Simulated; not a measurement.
SrHfO3 (started from an entry of an open crystallographic database) was put through the program (plane waves). The cell was relaxed with r2SCAN and then strained (biaxial -5.21 % in x and y, z held), with the atoms relaxed again with r2SCAN; k points keep the names of the unstrained zone.

Structure:
```
Sr Hf O
1.0
     3.90351    0.00000    0.00000
     0.00000    3.90351    0.00000
     0.00000    0.00000    4.11806
Sr Hf O
1 1 3
Direct
  0.50000 0.50000 0.50000
  0.00000 0.00000 0.00000
  0.50000 0.00000 0.00000
  0.00000 0.50000 0.00000
  0.00000 0.00000 0.50000
```

What the program printed (shortened):
```
scf.n_extra_bands = 5 over 27 filled bands (N_el = 54.0): the run solves 32 bands
Pseudopotential: Sr, paw, valence charge 10, recommended cutoff 420 eV (normal)
Pseudopotential: Hf, paw, valence charge 26, recommended cutoff 420 eV (normal)
Pseudopotential: O, paw, valence charge 6, recommended cutoff 420 eV (normal)
Functional definition: PBE
Crystal: 5 atoms, lattice volume = 62.749 Å³
Basis set: ecut = 420 eV, 1261 PW (Γ)
Symmetry: 16 space group operations
Space group: P4/mmm (ITA 123)
k-points: 40 of 216
preconditioner: auto → Resta (q_TF=auto, 2.661 Å⁻¹)  ε∞=4.5  [insulator: Δε(μ)=3.709 eV  σ=0.020 eV  ℏωp=33.8 eV]
SCF converged after 7 iterations
Free energy (F): -20976.119437 eV
Fermi energy:    14.611091 eV
--- Forces (eV/Å), atoms counted from 1 ---
  atom   1  Sr      0.00000      0.00000      0.00000
  atom   2  Hf      0.00000      0.00000      0.00000
  atom   3  O       0.00000      0.00000      0.00000
  atom   4  O       0.00000      0.00000      0.00000
  atom   5  O       0.00000      0.00000      0.00000
--- Stress (GPa, compression-positive) ---
       35.930979       0.000000       0.000000
        0.000000      35.930979       0.000000
        0.000000       0.000000      13.886932
  P = ⅓ Tr σ = 28.5830 GPa (285.830 kbar)
--- Band table (eV; the first three rows and the last of 40) ---
  k-point 0: bands = […, 11.3837, 11.5360, 11.5360, 12.4237, 12.7418, 12.7418, 16.4774, 16.4774, 16.7853, 17.5261, …]
  k-point 1: bands = […, 11.2034, 11.2859, 11.2859, 11.5724, 12.6814, 12.6814, 16.9027, 17.1255, 17.1255, 17.9324, …]
  k-point 2: bands = […, 10.5747, 10.8462, 10.8462, 10.8846, 12.6125, 12.6125, 17.1805, 18.5104, 18.5104, 18.7566, …]
  k-point 39: bands = […, 8.6427, 8.9096, 8.9096, 12.5044, 12.5044, 12.6662, 19.0719, 19.0719, 19.4173, 21.3409, …]
```

bands.tsv, columns around the gap (it counts bands from 0):
```tsv
# k_distance	band_22	band_23	band_24	band_25	band_26	band_27	band_28	band_29	band_30
# fermi_ev = 14.611091
# [0, 0, 0] at k_distance = 0.000000
# [0, 0.5, 0] at k_distance = 0.804812
# [0.5, 0.5, 0] at k_distance = 1.609624
# [0.5, 0.5, 0.5] at k_distance = 2.372506
# levels_relative_to = fermi_ev
0.000	-3.075	-3.075	-2.187	-1.869	-1.869	1.866	1.866	2.174	2.915
0.805	-4.333	-4.011	-3.922	-2.386	-2.064	2.625	5.017	5.298	5.538
1.610	-5.070	-3.384	-3.384	-2.845	-2.004	5.232	5.320	5.320	5.795
2.373	-5.701	-5.701	-2.107	-2.107	-1.945	4.461	4.461	4.806	6.730
```
In order the rows are Γ, X, M, R.

Q: What input produced it? Give the YAML.

A:
```yaml
crystal:
  # lattice and atoms as above
kpoints:
  mp_grid: { grid: [6, 6, 6] }
  band_path:
    path: [[0.0, 0.0, 0.0], [0.0, 0.5, 0.0], [0.5, 0.5, 0.0], [0.5, 0.5, 0.5]]
    npoints: 1
hamiltonian:
  xc: pbe
scf:
  occupations: { method: fermi_dirac, width: 0.02 }
  n_extra_bands: 5
output:
  forces: true
  stress: true
  eigenvalues: true
```
A single point prints forces and stress when the output block asks for them. Keys that only write grids to files are left aside. Not every key shows in the log; this is the file that was used.

Run as `dft run input.yaml --threads 4 --pin off --max-ram 4608MiB --backend cpu --events-out ev --progress --plain --runs-dir out`. Wall time 2 s on 4 threads of Arm Neoverse V1 (shared host); peak host memory 0.4 GiB.

No spin polarisation and no zero-point or thermal motion.

No spin-orbit coupling is included; it can move band edges with weight on the heavy atoms by tenths of an eV.
